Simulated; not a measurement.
# NaHO: where the heat goes in a short trajectory

Theory: DFT PBEsol, scalar-relativistic, plane waves, PAW. Cutoff 420 eV, shifted (0.5, 0.5, 0.5 steps) 2×2×2 k-points, Fermi–Dirac smearing of 0.069 eV. The mesh is coarse. No spin polarisation.

18 atoms start on the lattice sites below (V = 188.4 Å³, 1.02 times the source cell's; static pressure 0.26 GPa, largest force component 0.12 eV/Å) with velocities drawn for 800 K; Langevin thermostat aiming at the same temperature, fixed cell, 64 steps of 1 fs.

```xyz
18
Lattice="-3.3909 0.0000 -3.3754 -1.6954 -5.4874 3.3754 -1.6954 5.4874 3.3754" Properties=species:S:1:pos:R:3 pbc="T T T"
Na   -1.6954    1.7635    0.8438
Na   -5.0863    1.7635    0.8438
Na   -3.3909   -3.7238    0.8438
Na   -1.6954   -1.7635    2.5315
Na   -5.0863   -1.7635    2.5315
Na   -3.3909    3.7238    2.5315
H    -3.3909   -0.4605    4.2192
H    -3.3909   -0.4605   -2.5315
H    -3.3909   -0.4605    0.8438
H    -3.3909    0.4605    5.9069
H    -3.3909    0.4605   -0.8438
H    -3.3909    0.4605    2.5315
O    -1.6954   -4.0554    2.5315
O    -3.3909    1.4319   -0.8438
O    -3.3909    1.4319    2.5315
O    -3.3909   -1.4319    4.2192
O    -5.0863    4.0554    0.8438
O    -3.3909   -1.4319    0.8438
```

| t (fs) | T (K) | kinetic energy (meV/atom) | potential energy over the first frame (meV/atom) | P with the kinetic part (GPa) |
| --- | --- | --- | --- | --- |
| 0.0 | 756 | 97.7 | 0.0 | 1.26 |
| 4.0 | 836 | 108.0 | 14.4 | -0.55 |
| 8.0 | 773 | 99.9 | 28.3 | 2.96 |
| 12.0 | 525 | 67.9 | 50.0 | -0.28 |
| 16.0 | 520 | 67.2 | 67.8 | 4.17 |
| 20.0 | 384 | 49.6 | 74.8 | -0.83 |
| 24.0 | 448 | 57.9 | 69.6 | 2.64 |
| 28.0 | 569 | 73.6 | 69.6 | 0.04 |
| 32.0 | 746 | 96.4 | 56.2 | 0.93 |
| 36.0 | 604 | 78.1 | 56.7 | 1.13 |
| 40.0 | 526 | 68.0 | 70.8 | 0.29 |
| 44.0 | 656 | 84.8 | 67.1 | 2.74 |
| 48.0 | 529 | 68.4 | 85.0 | -0.60 |
| 52.0 | 606 | 78.4 | 82.9 | 3.34 |
| 56.0 | 560 | 72.4 | 82.3 | -0.32 |
| 60.0 | 662 | 85.6 | 72.5 | 3.83 |
| 64.0 | 597 | 77.1 | 76.4 | 1.00 |

T counts 3N degrees of freedom. Means over every step of the second half, not only the rows shown: T = 615 K, kinetic energy 79.5 meV/atom, potential energy 70.7 meV/atom, P = 1.50 GPa.

Does the potential energy follow equipartition for harmonic vibrations?

In a harmonic crystal each vibration holds as much potential as kinetic energy on average; T is counted on all 3N degrees of freedom here, and the thermostat also drives the centre of mass, which has no potential energy, so the share is (N − 1)/N of the kinetic energy, 75.1 meV/atom. The run has 70.7, a ratio of 0.94. That is near one, as for a crystal vibrating about its sites. The time step adds a little: a Verlet scheme lowers a mode's mean kinetic energy against its potential energy by the factor 1 − (ωΔt)²/4. So short a run gives a rough mean. T is still well under the temperature that the thermostat aims for.

Split the rise of pressure into the kinetic part and the rest. Can a thermal Grüneisen parameter be estimated?

The program counts the kinetic part as N k_B T/V = 0.81 GPa. The pressure lies 1.24 GPa over the static one in all, so the forces add 0.43 GPa. For a harmonic mode with ω ∝ V^(−γ) and an amplitude that scales with the cell, the forces add (2γ − 2/3)U/V, which needs no equipartition; when U equals the kinetic energy K, this and the kinetic part 2K/(3V) sum to the Mie–Grüneisen γE_th/V. With U = N × 70.7 meV, γ = 1/3 + V ΔP_forces/(2U) = 0.53, for harmonic vibrations a mean over the modes weighted by their potential energy, for uniform scaling of the cell (in a layered or otherwise anisotropic crystal this differs from γ under hydrostatic pressure). Most solids fall between 1 and 3, and tetrahedral, framework and layered ones often lower; anharmonic motion and pressure swings in a cell of 18 atoms make this value uncertain by tenths or more.

Cost: 1 run of about 4.2 core-minutes (earlier runs that led there not counted), on Intel Xeon Platinum 8259CL (Skylake/Cascade Lake) (shared hosts).